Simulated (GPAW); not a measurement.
Set up this calculation in GPAW 26.7.0, as an ASE script.

* Task: equation of state
* Functional: PBE
* Potentials or basis: GPAW PAW data sets (gpaw-data 1.2.1)
* Cutoff: 600 eV
* Basis: pw
* k mesh: 11 × 11 × 11
* Occupations: fermi-dirac, width 0.05 eV
* Spin: no spin polarisation
* Maxiter: 150
* Eos scales: [0.94, 0.96, 0.98, 1.0, 1.02, 1.04, 1.06]

The structure of Au lies in POSCAR:

```
Au
1.0
    0.0000000000      2.0350000000      2.0350000000
    2.0350000000      0.0000000000      2.0350000000
    2.0350000000      2.0350000000      0.0000000000
Au
1
Direct
    0.0000000000      0.0000000000      0.0000000000
```

The input as run:

run.py

```python
from ase.eos import EquationOfState
from ase.io import Trajectory, read
from ase.units import GPa
from gpaw import GPAW, PW

atoms = read('POSCAR')

traj = Trajectory('eos.traj', 'w')
volumes, energies = [], []
for x in [0.94, 0.96, 0.98, 1.0, 1.02, 1.04, 1.06]:
    a = atoms.copy()
    a.set_cell(atoms.cell * x**(1 / 3), scale_atoms=True)
    calc = GPAW(mode=PW(600),
                xc='PBE',
                kpts={'size': (11, 11, 11), 'gamma': True},
                occupations={'name': 'fermi-dirac', 'width': 0.05},
                nbands=14,
                convergence={'density': 1e-05, 'energy': 1e-05},
                maxiter=150,
                txt=f'eos-{x:.2f}.txt')
    a.calc = calc
    energies.append(a.get_potential_energy(force_consistent=True))
    volumes.append(a.get_volume())
    p = -a.get_stress()[:3].mean() / GPa
    calc.write(f'eos-{x:.2f}.gpw')
    traj.write(a)
    print(f'{x:.2f} {volumes[-1]:10.4f} A^3 {energies[-1]:14.6f} eV {p:9.3f} GPa', flush=True)

v0, e0, B = EquationOfState(volumes, energies, eos='birchmurnaghan').fit()
print(f'V0 = {v0:.4f} A^3, E0 = {e0:.6f} eV, B0 = {B / GPa:.2f} GPa')
```

Potentials or basis: GPAW PAW data sets (gpaw-data 1.2.1), pw.

The run is started by

```console
$ OMP_NUM_THREADS=1 python run.py
```

It gave:

```
Equilibrium volume : 18.19 Å³/atom (rough: see the caveat)
Bulk modulus       : 139 GPa (rough)
```

Caveat: with this Au data set, volumes or pressures lay over 1.5 % or 2 GPa off other programs in two to four cells of ten; the minimum lies near or beyond the end of the volumes run.

Run time: 84 s on 1 thread of AMD EPYC 7R43 64-Core Processor (Zen 3), with other jobs on the host, peak memory 0.19 GiB.
